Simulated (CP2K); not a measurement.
ZnPt:

```
Pt Zn
1.0
     2.86400    0.00000    0.00000
     0.00000    2.86400    0.00000
     0.00000    0.00000    3.51000
Pt Zn
1 1
Direct
  0.00000 0.00000 0.00000
  0.50000 0.50000 0.50000
```

Base run:

| Quantity | Value |
| --- | --- |
| Program | CP2K 2026.2 |
| Functional | BEEF-vdW |
| Potentials or basis | POTENTIAL_UZH Pt GTH-PBE-q18, Zn GTH-PBE-q12; TZVP-MOLOPT-PBE-GTH basis |
| Density cutoff | 9184 eV |
| k mesh | 9 × 9 × 8 |
| Occupations | fermi-dirac, width 0.05 eV |
| Spin | no spin polarisation |

Its results: band gap on the k mesh none (metal or under the smearing width); pressure 8.2 GPa.

Q: After a change of settings the same cell gave: band gap on the k mesh none (metal or under the smearing width); pressure -6.6 GPa. Which change was it?
A. functional from BEEF-vdW to vdW-DF2
B. functional from BEEF-vdW to MS2
C. functional from BEEF-vdW to PBEsol
D. functional from BEEF-vdW to PW91

A: B.

Caveats: the potentials were made for another functional, which shifts forces and pressure; the basis of atomic orbitals isn't converged, which shifts pressures, moduli and gaps.

Run times: 7 timed runs behind this (inputs of 2 atoms) took 1.9 to 4 min of wall time each (median 2 min), on one thread of Arm Neoverse V2. For example: vdW-DF2 single point, 1.9 min; MS2 single point, 4 min. The times give a sense of scale, and aren't a controlled comparison. The hosts were shared, so the times are rough.
